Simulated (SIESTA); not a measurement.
HfS under changes of volume

One of the cells (17.016 Å³/atom); the others are scaled copies at fixed shape and fractional positions:

```xyz
2
Lattice="3.3852 0.0000 0.0000 -1.6926 2.9317 0.0000 0.0000 0.0000 3.4292" Properties=species:S:1:pos:R:3 pbc="T T T"
Hf    0.0000    0.0000    0.0000
S     1.6926    0.9772    1.7146
```

The cell comes from a database or a generator and needn't be the stable form of this composition.

| Property | Result |
| --- | --- |
| Program | SIESTA 5.4.2 |
| Functional | PBEsol |
| Potentials or basis | PseudoDojo 0.4 standard (PBEsol files) |
| Basis | DZP (energy shift 0.003 Ry; two zetas on semicore shells) |
| Grid cutoff | 800 Ry |
| Energy shift | 0.003 Ry |
| k mesh | 9 × 9 × 8 |
| Occupations | fermi-dirac, width 0.05 eV |
| Spin | no spin polarisation |

```tsv
volume (Å³/atom)	energy over the lowest point (meV/atom)	pressure (GPa)
15.995	?	?
16.336	5.38	4.5
16.676	0.00	0.7
17.016	2.18	-2.7
17.357	11.14	-5.7
17.697	26.19	-8.4
18.037	46.63	-10.8
```

Q: What does the run at 15.995 Å³/atom give?

A: Energy over the lowest point 19.28 meV/atom; pressure 8.7 GPa.

Worked out: A Birch-Murnaghan fit of order 3 (a polynomial in V^(-2/3)) to the other rows has its minimum at 16.74 Å³/atom with B0 = V·E''(V) = 171 GPa and B' = 4.4 at fixed shape and positions, which overstates the stiffness. It gives 19.26 meV/atom at 15.995 Å³/atom, against the run's 19.28, and -dE/dV = 8.7 GPa, against 8.7.

Energies are extrapolated to zero smearing.

Caveats: short orbitals over semicore shells can move pressures by several GPa; the basis of atomic orbitals isn't converged, which shifts pressures, moduli and gaps.

Time and hardware: 7 timed runs behind this (PBEsol single point; inputs of 2 atoms) needed 50 to 54 s of wall time each (median 52 s), on one thread of Arm Neoverse V1. Launch command of the longest: `siesta < HfS.fdf > HfS.out 2>&1`. The hosts were shared with other jobs, which can slow a run.
